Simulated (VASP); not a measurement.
RbCl, 2 atoms in the cell. The structure is cubic, space group Pm-3m (No. 221). Conventional cell: a = 3.740 Å, b = 3.740 Å, c = 3.740 Å, α = 90.00°, β = 90.00°, γ = 90.00°. Rb (site symmetry m-3m) is surrounded by 8 Cl at 3.24 Å. Cl (site symmetry m-3m) is surrounded by 8 Rb at 3.24 Å. Measurements of this composition are mostly on another form, of space group No. 225.

| Quantity | Value |
| --- | --- |
| Program | VASP 6.6.1 |
| Task | relaxation of cell and atoms |
| Functional | PBE |
| Potentials or basis | VASP PAW PBE potentials, release 64 (Rb_sv, Cl) |
| Cutoff | 600 eV |
| k mesh | 6 × 6 × 6 |
| Occupations | gaussian, width 0.02 eV |
| Spin | no spin polarisation |
| Dipole correction | no |
| Further INCAR settings | ALGO = Normal; EDIFF = 1e-06; IBRION = 2; EDIFFG = -0.005; NSW = 100; ISIF = 3 |

Potentials or basis: VASP PAW PBE potentials, release 64 (Rb_sv, Cl).

Command:

```console
$ cat potpaw_PBE.64/Rb_sv/POTCAR potpaw_PBE.64/Cl/POTCAR > POTCAR
$ mpirun -np 1 vasp_std > vasp.out
```

Hardware: 1 thread of Intel(R) Xeon(R) Platinum 8488C (Sapphire Rapids) (shared host).

**Question.** Estimate the wall time of this run.

**Answer.** It took 36 s on 1 thread of Intel(R) Xeon(R) Platinum 8488C (Sapphire Rapids), with other jobs on the host, peak memory 0.17 GiB. Counts: scf iterations 44, k points 20, ion steps 5.
